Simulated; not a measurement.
Energy landscape near a NbInSe$_{2}$ structure

Computed with an electronic-structure code, DFT PBE, scalar-relativistic, plane waves, PAW.

Plane waves to 420 eV, a k mesh through Γ of 15×15×6 on the computed 4-atom cell and Gaussian smearing (0.10 eV); no spin polarisation.

Reference cell:

```
Nb In Se
1.0
     3.45982    0.00000    0.00000
    -1.72991    2.99629    0.00000
     0.00000    0.00000    9.30757
Nb In Se
1 1 2
Cartesian
  0.0000 0.0000 4.6538
  1.7299 0.9988 0.0000
  1.7299 0.9988 6.3201
  1.7299 0.9988 2.9875
```

Each variant moves atoms of this cell by the vectors given, if any (Å), and then applies a symmetric strain (tensor components, Cartesian axes). The reference cell isn't relaxed at this level. Energies are per atom at zero smearing, counted from the lowest variant. Pressure is positive in compression.

1. strain (xx yy zz yz xz xy, %) 5.94 5.94 -0.06 0.00 0.00 0.00; moves: Se3 (0.000, 0.000, 0.212); Se4 (0.000, 0.000, -0.212)
2. strain (xx yy zz yz xz xy, %) -3.90 -3.90 -2.40 0.00 0.00 0.00; moves: Se3 (0.000, 0.000, 0.212); Se4 (0.000, 0.000, -0.212)
3. strain (xx yy zz yz xz xy, %) 1.66 1.66 10.66 0.00 0.00 0.00; moves: Se3 (0.000, 0.000, -0.042); Se4 (0.000, 0.000, 0.042)
4. strain (xx yy zz yz xz xy, %) 7.30 7.30 -1.70 0.00 0.00 0.00; moves: Se3 (0.000, 0.000, -0.212); Se4 (0.000, 0.000, 0.212)

```csv
variant,ΔE (meV/atom),P (GPa),largest force (eV/Å),gap on mesh (eV),space group
1,189.8,-9.53,2.89,0,P-6m2
2,?,?,?,?,?
3,0.0,-6.74,1.38,0,P-6m2
4,79.9,0.52,2.35,0,P-6m2
```

Give the withheld rows.

```tsv
variant	ΔE (meV/atom)	P (GPa)	largest force (eV/Å)	gap on mesh (eV)	space group
2	25.5	1.64	1.98	0	P-6m2
```

Run times: 4 timed runs behind this (PBE single point; inputs of 4 atoms) took 39 to 48 s of wall time each, on one thread (processor not recorded). Launch command: `dft run input.yaml --threads 1 --pin off --max-ram 1331MiB --backend cpu --events-out ev --progress --plain --runs-dir out`. The program was a development build.
